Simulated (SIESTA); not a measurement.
## MoSeS under changes of volume

One of the cells (30.150 Å³/atom); the others are scaled copies at fixed shape and fractional positions:

```
CELL_PARAMETERS angstrom
19.52721 0.00000 0.00000
0.00000 1.63524 2.83262
0.00000 -1.63524 2.83262
ATOMIC_POSITIONS crystal
Mo 0.50000 0.33295 0.33295
Mo 0.00000 0.55593 0.55593
Se 0.41343 0.66625 0.66625
Se 0.58657 0.66625 0.66625
S 0.92110 0.22260 0.22260
S 0.07890 0.22260 0.22260
```

```yaml
Program: SIESTA 5.4.2
Functional: PBEsol
Potentials_or_basis: PseudoDojo 0.4 standard (PBEsol files)
Basis: DZP (energy shift 0.003 Ry; two zetas on semicore shells)
Grid_cutoff: 800 Ry
Energy_shift: 0.003 Ry
k_mesh: 2 × 9 × 9
Occupations: fermi-dirac, width 0.05 eV
Spin: no spin polarisation
```

```csv
volume (Å³/atom),energy over the lowest point (meV/atom),gap on the mesh (eV),largest force (eV/Å)
27.785,39.61,0.87,1.825
28.377,17.84,0.81,1.387
28.968,4.57,0.75,0.987
30.150,0.00,0.65,0.286
30.741,7.17,0.61,0.383
31.332,?,?,?
```

Question: What does the run at 31.332 Å³/atom give?

Answer: Energy over the lowest point 19.82 meV/atom; gap on the mesh 0.56 eV; largest force 0.658 eV/Å.

Worked out: A Birch-Murnaghan fit of order 3 (a polynomial in V^(-2/3)) to the other rows has its minimum at 29.75 Å³/atom with B0 = V·E''(V) = 89 GPa and B' = 4.6 at fixed shape and positions, which overstates the stiffness. It gives 19.78 meV/atom at 31.332 Å³/atom, against the run's 19.82. A straight line through the other rows of the gap, of slope -2.58 eV per unit of ln V (its deformation potential), extrapolates to 0.55 eV, against the run's 0.56.

Energies are extrapolated to zero smearing.

Caveats: the basis of atomic orbitals isn't converged, which shifts pressures, moduli and gaps; an odd mesh through Γ misses points on the zone boundary, where band edges often lie (some runs); forces of over 1 eV/Å show positions far from the minimum, so gaps and moduli don't describe the material at rest (some runs). Spin-orbit coupling on Mo, Se is left out.

Cost: 6 timed runs behind this (PBEsol single point; inputs of 6 atoms) needed 1.7 to 1.9 min of wall time each (median 1.8 min), on one thread of Arm Neoverse V2. Launch command of the longest: `siesta MoSeS.fdf > MoSeS.out 2>&1`. The hosts were shared, so the times are rough.
